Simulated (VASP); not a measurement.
Set up this calculation in VASP 6.6.1, as the native input.

- Task: single point
- Functional: PBE
- Potentials or basis: VASP PAW PBE potentials, release 64 (As, Ti_sv)
- Cutoff: 520 eV
- k mesh: 8 × 8 × 3
- Occupations: fermi-dirac, width 0.05 eV
- Spin: no spin polarisation
- Further INCAR settings: ALGO = Normal; EDIFF = 1e-07; NBANDS = 44

The structure of TiAs lies in POSCAR:

```
TiAs
1.0
    3.6500000000      0.0000000000      0.0000000000
   -1.8250000000      3.1609927238      0.0000000000
    0.0000000000      0.0000000000     12.3000000000
As Ti
4 4
Direct
    0.6620950000      0.3279450000      0.2515190000
    0.3299390000      0.6682780000      0.7502220000
   -0.0021770000      0.0112210000      0.5008420000
   -0.0138350000     -0.0022650000     -0.0012840000
    0.6705820000      0.3317140000      0.8732370000
    0.3303770000      0.6607060000      0.3768240000
    0.6777910000      0.3280160000      0.6256340000
    0.3330030000      0.6673550000      0.1211720000
```

The cell isn't the ideal one: atoms moved at random, drawn with an rms of 0.05 Å.

One way to write it, as run:

INCAR

```
PREC = Accurate
ENCUT = 520
EDIFF = 1E-7
ISMEAR = -1
SIGMA = 0.05
LREAL = False
LASPH = True
NELM = 100
ALGO = Normal
ISIF = 2
LWAVE = False
LCHARG = False
GGA = PE
NBANDS = 44
```

KPOINTS

```
regular mesh
0
Gamma
  8 8 3
```

Potentials or basis: VASP PAW PBE potentials, release 64 (As, Ti_sv).

Launch:

```console
$ cat potpaw_PBE.64/As/POTCAR potpaw_PBE.64/Ti_sv/POTCAR > POTCAR
$ mpirun -np 1 vasp_std > vasp.out
```

It gave:

```json
{"Pressure": "-1.1 GPa", "Largest force": "1.164 eV/Å", "Band gap on the k mesh": "none (metal or under the smearing width)"}
```

Wall time 9.2 min on 1 thread of Intel(R) Xeon(R) Platinum 8488C (Sapphire Rapids), with other jobs on the host, peak memory 0.58 GiB.
